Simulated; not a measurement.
Coordination and ¹⁷O quadrupole coupling in Ba3MgTa2O9

Cell: a structure deposited in the COD whose atoms were relaxed with PBE, the cell held.

Space group P-3m1 (No. 164); a = 5.7738, c = 7.0938 Å, γ = 120.00°.

| site | Wyckoff | site symmetry | x | y | z |
| --- | --- | --- | --- | --- | --- |
| Ba1 | 2d | 3m. | 0.3333 | 0.6667 | 0.6636 |
| Ba3 | 1a | -3m. | 0.0000 | 0.0000 | 0.0000 |
| Mg | 1b | -3m. | 0.0000 | 0.0000 | 0.5000 |
| Ta | 2d | 3m. | 0.3333 | 0.6667 | 0.1774 |
| O7 | 3e | .2/m. | 0.5000 | 0.0000 | 0.0000 |
| O10 | 6i | .m. | 0.1711 | 0.3422 | 0.3257 |

One atom of each set is listed.

Method: Kohn–Sham DFT, PBE, plane waves and PAW, scalar-relativistic, 420 eV cutoff, Γ-centred 5×5×4 k-points, Fermi–Dirac smearing 0.02 eV.

Q(¹⁷O) = -25.58 mb.

(1) Rank these O sites by |C_Q|, smallest first.
A. O7: 2 Ta at 2.09 Å, angle 180°; also 4 Ba at 2.89–2.91 Å
B. O10: 1 Ta at 1.93 Å, 1 Mg at 2.11 Å, angle 177°; also 4 Ba at 2.87–2.89 Å

## Answers

(1) B (0.265 MHz, η = 0.65), A (1.34 MHz, η = 0.03).

Like point charges on the first shell alone (each adding as 1/d³) would put O10 above O7: the kind of neighbour, the covalent part of each bond and the atoms beyond the first shell count as well.

Without spin–orbit coupling the gradients at and beside Ta can be off by some per cent, at some sites by more.

The run behind this (15 atoms in its input) took 74 s of wall time on one thread of Arm Neoverse V2. Command: `dft run input.yaml --threads 1 --pin off --max-ram 2560MiB --backend cpu --events-out ev --progress --plain --runs-dir out`. The host was shared with other jobs. The program was a development build.
